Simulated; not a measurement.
Space group Fm-3m (No. 225). a = 6.540 Å, b = 6.540 Å, c = 6.540 Å, α = 90.00°, β = 90.00°, γ = 90.00°
```csv
atom,site,symmetry,x,y,z
In,8c,-43m,0.2500,0.7500,0.7500
Au,4a,m-3m,0.0000,0.0000,0.0000
```

Equation of state of this In2Au structure (not necessarily the ground state), with shape and atoms relaxed at each volume where symmetry leaves them free. It has no gap at any of these volumes. Method: DFT PBEsol, scalar-relativistic, plane waves, PAW.

Cutoff 420 eV; k points 12×12×12 on the computed 3-atom cell (Γ-centred); Gaussian smearing, width 0.10 eV; no spin polarisation.

```
V (Å³/atom) E − E(largest V) (meV/atom) P (GPa)
     20.513                        56.22    12.88
     21.212                         9.94     8.50
     21.912                       -19.22     5.02
     22.611                       -34.70     2.20
     23.310                       -39.08    -0.05
     24.010                       -34.94    -1.80
     24.709                       -23.95    -3.28
     25.641                         0.00    -4.94
```

Task: Fit a third-order Birch–Murnaghan equation to E(V).

Result: V0 = 23.30 Å³/atom, B0 = 67 GPa, B0' = 6.4.

Spin-orbit coupling is left out, which matters for the bands of heavy elements.

Wall times with 3 atoms in the input, where recorded: PBEsol single point (4 runs), 3.2 to 3.8 s each on one thread of Intel Xeon 6975P-C (Granite Rapids); PBEsol cell relaxation, 27 s on one thread of Arm Neoverse V2. This isn't a like-for-like benchmark. The hosts were shared, and the program was a development build.
